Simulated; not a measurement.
Geometry optimisation: input, command and trajectory.

```yaml
crystal:
  lattice:
    - [0.0, 4.3327798708, -4.3327798708]
    - [-4.3327798708, 0.0, -4.3327798708]
    - [-4.3327798708, 4.3327798708, 0.0]
  atoms:
    - { symbol: Ge, position: [-0.5, 0.5, 0.0] }
    - { symbol: Ti, position: [0.0, 0.0, 0.0] }
    - { symbol: Ti, position: [0.5, 0.0, 0.0] }
    - { symbol: Ti, position: [0.0, 0.5, 0.5] }
    - { symbol: Ti, position: [0.5, 0.5, 0.5] }
    - { symbol: Ti, position: [0.0, 0.0, 0.5] }
    - { symbol: Ti, position: [0.5, 0.0, 0.5] }
    - { symbol: C, position: [0.75, 0.75, 0.25] }
    - { symbol: C, position: [0.25, 0.75, 0.25] }
    - { symbol: C, position: [0.75, 0.25, 0.25] }
    - { symbol: C, position: [0.25, 0.25, 0.25] }
    - { symbol: C, position: [0.75, 0.75, 0.75] }
    - { symbol: C, position: [0.25, 0.75, 0.75] }
    - { symbol: C, position: [0.75, 0.25, 0.75] }
    - { symbol: C, position: [0.25, 0.25, 0.75] }
basis:
  ecutwfc: 420
  xc_grid: 2
kpoints:
  mp_grid: { grid: [5, 5, 5], shift: [0.0, 0.0, 0.0] }
hamiltonian:
  xc: pbe
scf:
  occupations: { method: gaussian, width: 0.1 }
output:
  forces: true
  stress: false
  eigenvalues: true
  write_density: true
  write_potential: true
  elf: true
  volumetric_format: npy
relax:
  adjacent_minimum: "off"
  f_tol: 0.02
  max_steps: 60
```

```bash
dft run input.yaml --threads 4 --pin off --max-ram 10240MiB --backend cpu --events-out ev --progress --plain --runs-dir out
```

The calculation used an electronic-structure code, DFT PBE, scalar-relativistic, plane waves, PAW.

The cell holds a point defect: Ge after trading places with the vacancy, neutral.

Of 4 frames 4 are shown, positions in Å and forces in eV/Å; the SCF threshold varies from step to step.

```xyz
15
Lattice="0.0000 4.3328 -4.3328 -4.3328 0.0000 -4.3328 -4.3328 4.3328 0.0000" Properties=species:S:1:pos:R:3:forces:R:3 pbc="T T T" step=1 free_energy_over_end_meV_per_atom=9.42
Ge   -2.1664   -2.1664    0.0000    0.0000    0.0000    0.0000
Ti    0.0000    0.0000    0.0000    0.0000    0.0000    0.0000
Ti    0.0000    2.1664   -2.1664    0.0000    0.0000    0.0000
Ti   -4.3328    2.1664   -2.1664    0.0000    0.0000    0.0000
Ti   -4.3328    4.3328   -4.3328    0.0000    0.0000    0.0000
Ti   -2.1664    2.1664    0.0000    0.0000    0.0000    0.0000
Ti   -2.1664    4.3328   -2.1664    0.0000    0.0000    0.0000
C    -4.3328    4.3328   -6.4992   -0.6783    0.0000    0.0000
C    -4.3328    2.1664   -4.3328   -0.3266    0.0000    0.0000
C    -2.1664    4.3328   -4.3328    0.0000   -0.0530    0.7836
C    -2.1664    2.1664   -2.1664    0.0000    0.7836   -0.0530
C    -6.4992    6.4992   -6.4992    0.0000   -0.7836    0.0530
C    -6.4992    4.3328   -4.3328    0.0000    0.0530   -0.7836
C    -4.3328    6.4992   -4.3328    0.3266    0.0000    0.0000
C    -4.3328    4.3328   -2.1664    0.6783    0.0000    0.0000
15
Lattice="0.0000 4.3328 -4.3328 -4.3328 0.0000 -4.3328 -4.3328 4.3328 0.0000" Properties=species:S:1:pos:R:3:forces:R:3 pbc="T T T" step=2 free_energy_over_end_meV_per_atom=0.34
Ge   -2.1664   -2.1664    0.0000    0.0000    0.0000    0.0000
Ti    0.0000    0.0000    0.0000    0.0000    0.0000    0.0000
Ti    0.0000    2.1664   -2.1664    0.0000    0.0000    0.0000
Ti   -4.3328    2.1664   -2.1664    0.0000    0.0000    0.0000
Ti   -4.3328    4.3328   -4.3328    0.0000    0.0000    0.0000
Ti   -2.1664    2.1664    0.0000    0.0000    0.0000    0.0000
Ti   -2.1664    4.3328   -2.1664    0.0000    0.0000    0.0000
C    -4.3778    4.3328   -6.4992   -0.0597    0.0000    0.0000
C    -4.3460    2.1664   -4.3328   -0.1263    0.0000    0.0000
C    -2.1664    4.3304   -4.2803    0.0000   -0.0711    0.1110
C    -2.1664    2.2188   -2.1687    0.0000    0.1110   -0.0711
C    -6.4992    6.4467   -6.4968    0.0000   -0.1110    0.0711
C    -6.4992    4.3351   -4.3852    0.0000    0.0711   -0.1110
C    -4.3196    6.4992   -4.3328    0.1263    0.0000    0.0000
C    -4.2877    4.3328   -2.1664    0.0597    0.0000    0.0000
15
Lattice="0.0000 4.3328 -4.3328 -4.3328 0.0000 -4.3328 -4.3328 4.3328 0.0000" Properties=species:S:1:pos:R:3:forces:R:3 pbc="T T T" step=3 free_energy_over_end_meV_per_atom=0.06
Ge   -2.1664   -2.1664    0.0000    0.0000    0.0000    0.0000
Ti    0.0000    0.0000    0.0000    0.0000    0.0000    0.0000
Ti    0.0000    2.1664   -2.1664    0.0000    0.0000    0.0000
Ti   -4.3328    2.1664   -2.1664    0.0000    0.0000    0.0000
Ti   -4.3328    4.3328   -4.3328    0.0000    0.0000    0.0000
Ti   -2.1664    2.1664    0.0000    0.0000    0.0000    0.0000
Ti   -2.1664    4.3328   -2.1664    0.0000    0.0000    0.0000
C    -4.3820    4.3328   -6.4992    0.0175    0.0000    0.0000
C    -4.3527    2.1664   -4.3328   -0.0597    0.0000    0.0000
C    -2.1664    4.3263   -4.2718    0.0000   -0.0413   -0.0057
C    -2.1664    2.2274   -2.1728    0.0000   -0.0057   -0.0413
C    -6.4992    6.4382   -6.4927    0.0000    0.0057    0.0413
C    -6.4992    4.3392   -4.3937    0.0000    0.0413    0.0057
C    -4.3128    6.4992   -4.3328    0.0597    0.0000    0.0000
C    -4.2835    4.3328   -2.1664   -0.0175    0.0000    0.0000
15
Lattice="0.0000 4.3328 -4.3328 -4.3328 0.0000 -4.3328 -4.3328 4.3328 0.0000" Properties=species:S:1:pos:R:3:forces:R:3 pbc="T T T" step=4 free_energy_over_end_meV_per_atom=0.00
Ge   -2.1664   -2.1664    0.0000    0.0000    0.0000    0.0000
Ti    0.0000    0.0000    0.0000    0.0000    0.0000    0.0000
Ti    0.0000    2.1664   -2.1664    0.0000    0.0000    0.0000
Ti   -4.3328    2.1664   -2.1664    0.0000    0.0000    0.0000
Ti   -4.3328    4.3328   -4.3328    0.0000    0.0000    0.0000
Ti   -2.1664    2.1664    0.0000    0.0000    0.0000    0.0000
Ti   -2.1664    4.3328   -2.1664    0.0000    0.0000    0.0000
C    -4.3803    4.3328   -6.4992   -0.0006    0.0000    0.0000
C    -4.3598    2.1664   -4.3328   -0.0035    0.0000    0.0000
C    -2.1664    4.3213   -4.2719    0.0000    0.0001   -0.0049
C    -2.1664    2.2273   -2.1779    0.0000   -0.0049    0.0001
C    -6.4992    6.4383   -6.4877    0.0000    0.0049   -0.0001
C    -6.4992    4.3443   -4.3937    0.0000   -0.0001    0.0049
C    -4.3058    6.4992   -4.3328    0.0035    0.0000    0.0000
C    -4.2853    4.3328   -2.1664    0.0006    0.0000    0.0000
```

The run took 10 s on 4 threads of AMD EPYC 9R45 96-Core Processor (Zen 5) (shared host), peak memory 0.88 GiB.